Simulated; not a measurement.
The system is NbRh.

```
Rh Nb
1.0
     2.84200    0.00000    0.00000
     0.00000    2.84200    0.00000
     0.00000    0.00000    3.80900
Rh Nb
1 1
Direct
  0.50000 0.50000 0.50000
  0.00000 0.00000 0.00000
```

Base run:

```yaml
Program: an electronic-structure code
Functional: PBEsol
Potentials_or_basis: built-in PAW
Cutoff: "420 eV (not typed: the program's choice for these potentials)"
k_mesh: 7 × 7 × 5
Occupations: fermi-dirac, width 0.05 eV
Spin: spin-orbit coupling, no magnetisation
```

Its results: band gap on the k mesh none (metal or under the smearing width); pressure -0.4 GPa.

The run is repeated on the same cell with these changes: functional from PBEsol to PBE. What comes out?

Band gap on the k mesh none (metal or under the smearing width); pressure 7.9 GPa.

PBE binds less tightly than PBEsol, so the same cell stands under more pressure.

Caveats: the PAW data sets come from PBE, with cores solved anew for the run's functional, which leaves a small shift of forces and pressure (some runs).

Wall times with 2 atoms in the input: PBE band structure with spin-orbit coupling, 11 s on 2 threads of Arm Neoverse V2; PBEsol band structure with spin-orbit coupling, 18 s on 2 threads of Arm Neoverse V1. This isn't a like-for-like benchmark. The hosts were shared, and the program was a development build.
